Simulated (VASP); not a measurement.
# NMR shieldings and orbital susceptibility: compounds in the zincblende structure

PBE, GIPAW shieldings, VASP 6.6.1. Cutoff, mesh and other numerical settings are chosen for each system.

| System | k mesh | LVGVCALC | Orbital susceptibility (1e-6 cm³ per mole of cells) |
|---|---|---|---|
| BN | 13 × 13 × 13 | default | -10.1 |
| AlN | 11 × 11 × 11 | default | -15.4 |
| GaN | 11 × 11 × 11 | default | -24.7 |
| SiC | 9 × 9 × 9 | F | -19.9 |
| ZnS | 12 × 12 × 12 | default | ? |
| BeTe | 7 × 7 × 7 | default | -78.8 |
| CdTe | 10 × 10 × 10 | default | -138.2 |

What does the same calculation give for ZnS?

## Answer

Orbital susceptibility (1e-6 cm³ per mole of cells): -34.3.

Limits: noted for BN, AlN, GaN, ZnS, CdTe: the pGv and vGv forms of the susceptibility differ by more than 5 %, and the shieldings take over part of that uncertainty through the G = 0 term; noted for BeTe, CdTe: the response is non-relativistic, which costs accuracy next to heavy atoms.

## Input for CdTe

INCAR:
```
GGA = PE
PREC = Accurate
ENCUT = 700
EDIFF = 1E-9
LREAL = F
LASPH = T
ALGO = Normal
NELM = 120
LWAVE = F
LCHARG = F
LCHIMAG = T
LNMR_SYM_RED = T
NLSPLINE = T
ISMEAR = 0
SIGMA = 0.01
KPAR = 2
```

KPOINTS:
```
Automatic mesh
0
Gamma
  10 10 10
  0 0 0
```

POSCAR:
```
CdTe
1.0
    0.0000000000      3.2050000000      3.2050000000
    3.2050000000      0.0000000000      3.2050000000
    3.2050000000      3.2050000000      0.0000000000
Te Cd
1 1
Direct
    0.7500000000      0.7500000000      0.7500000000
    0.0000000000      0.0000000000      0.0000000000
```

Commands:
```
cat potpaw_PBE.64/Te/POTCAR potpaw_PBE.64/Cd/POTCAR > POTCAR
mpirun -np 2 vasp_std > vasp.out
```

Cost: 7 timed runs behind this (inputs of 2 atoms) needed 88 s to 20 min of wall time each (median 3.3 min), on 2 MPI ranks of various AMD EPYC and Intel Xeon processors. The hosts were shared, so the times are rough.
